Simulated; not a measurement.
A run of the program is set up as follows.

File input.yaml:

```yaml
crystal:
  lattice:
    - [4.982, 0.0, 0.0]
    - [0.0, 4.982, 0.0]
    - [0.0, 0.0, 6.963]
  atoms:
    - { symbol: Si, position: [0.79897, 0.20103, 0.75] }
    - { symbol: Si, position: [0.70103, 0.70103, 0.5] }
    - { symbol: Si, position: [0.20103, 0.79897, 0.25] }
    - { symbol: Si, position: [0.29897, 0.29897, 0.0] }
    - { symbol: O, position: [0.10347, 0.23989, 0.82187] }
    - { symbol: O, position: [0.26011, 0.60347, 0.07187] }
    - { symbol: O, position: [0.89653, 0.76011, 0.32187] }
    - { symbol: O, position: [0.73989, 0.39653, 0.57187] }
    - { symbol: O, position: [0.60347, 0.26011, 0.92813] }
    - { symbol: O, position: [0.76011, 0.89653, 0.67813] }
    - { symbol: O, position: [0.39653, 0.73989, 0.42813] }
    - { symbol: O, position: [0.23989, 0.10347, 0.17813] }
hamiltonian:
  xc: pbe
  pseudopotentials: { kind: paw }
kpoints:
  mp_grid: { grid: [6, 6, 4] }
scf:
  occupations: { method: gaussian, width: 0.012 }
output:
  forces: true
  stress: true
  eigenvalues: true
```

Potentials or basis: built-in PAW.

The run is started by

```sh
$ dft run input.yaml --threads 4 --pin off --max-ram 11264MiB --backend cpu --events-out ev --progress --plain --runs-dir out
```

Question: What does it give for the band gap on the k mesh?

Answer: 5.76 eV, direct.

Question: What does it give for the largest force?

Answer: 0.409 eV/Å.

Question: What does it give for the pressure?

Answer: 6.3 GPa.

Forces on the atoms (eV/Å):
```
Si   0.100 -0.100  0.000
Si  -0.100 -0.100  0.000
Si  -0.100  0.100  0.000
Si   0.100  0.100  0.000
O    0.094 -0.079 -0.390
O    0.079  0.094 -0.390
O   -0.094  0.079 -0.390
O   -0.079 -0.094 -0.390
O    0.094  0.079  0.390
O    0.079 -0.094  0.390
O   -0.094 -0.079  0.390
O   -0.079  0.094  0.390
```

Caveat: the pressure holds a Pulay correction of +0.5 GPa for the finite cutoff; the cell was measured hot, at 340 K. A k mesh can miss the band edges.

Run time: the PBE single point behind this (12 atoms in its input) needed 5.6 s of wall time on 4 threads of Arm Neoverse V1, with a peak memory of 0.5 GiB. The host was shared, and the program was a development build.
